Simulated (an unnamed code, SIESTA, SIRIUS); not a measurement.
**CaCl2: 3 runs at one level of theory**

```
Ca Cl
1.0
     6.40524    0.00000    0.00000
     0.00000    6.40524    0.00000
     0.00000    0.00000    4.18433
Ca Cl
2 4
Direct
  0.00000 0.00000 0.00000
  0.50000 0.50000 0.50000
  0.19680 0.80320 0.50000
  0.30320 0.30320 0.00000
  0.80320 0.19680 0.50000
  0.69680 0.69680 0.00000
```

The cell comes from a database or a generator and needn't be the stable form of this composition.

Alike in all runs: task band structure; functional PBEsol; k mesh 4 × 4 × 7; occupations fermi-dirac, width 0.05 eV; no spin polarisation; no spin-orbit coupling. Pressure is positive in compression and, in plane waves, holds the error of the finite cutoff. Gaps are the smaller of the mesh's and the band path's.

```
                                                                                                           program and potentials  plane-wave cutoff (eV)         notes  band gap (eV)  pressure (GPa)  largest force (eV/Å)
                                                                                    SIRIUS, all-electron FP-LAPW, apw+lo standard                       -             -           5.23               -                 0.053
SIESTA, files PseudoDojo sr-pbesol-0.4.1-standard, DZP (energy shift 0.003 Ry; two zetas on semicore shells; d shell added on Ca)                       -  atomic basis           5.13           -1.10                 0.079
                                                                                  unnamed, all-electron LAPW, scalar-relativistic                       -             -           5.23           -1.07                 0.054
```

Force on atom 4 (Cl), eV/Å:

```json
{"program and potentials": "SIRIUS, all-electron FP-LAPW, apw+lo standard", "x": "0.037", "y": "0.037", "z": "0.000"}
{"program and potentials": "SIESTA, files PseudoDojo sr-pbesol-0.4.1-standard, DZP (energy shift 0.003 Ry; two zetas on semicore shells; d shell added on Ca)", "x": "0.056", "y": "0.056", "z": "0.000"}
{"program and potentials": "unnamed code, all-electron LAPW, scalar-relativistic", "x": "0.038", "y": "0.038", "z": "0.000"}
```

The band gap spans 5.13 (SIESTA, files PseudoDojo sr-pbesol-0.4.1-standard, DZP (energy shift 0.003 Ry; two zetas on semicore shells; d shell added on Ca)) to 5.23 eV (SIRIUS, all-electron FP-LAPW, apw+lo standard), with all-electron results at 5.23. The pressure spans -1.10 (SIESTA, files PseudoDojo sr-pbesol-0.4.1-standard, DZP (energy shift 0.003 Ry; two zetas on semicore shells; d shell added on Ca)) to -1.07 GPa (unnamed code, all-electron LAPW, scalar-relativistic), with all-electron results at -1.07. Rows in atomic bases carry the error of their basis and grid, which can be large.

Differences between rows come from potentials, basis sets and numerical settings, since the functional is the same but for its coding. Runs on potential files found faulty are left out.

Wall-clock times with 6 atoms in the input: PBEsol band structure in the unnamed code, 23 s on 4 threads of Intel Xeon at 2.5 GHz (Skylake/Cascade Lake). The times give a sense of scale. The hosts were shared with other jobs. The unnamed code was a development build.
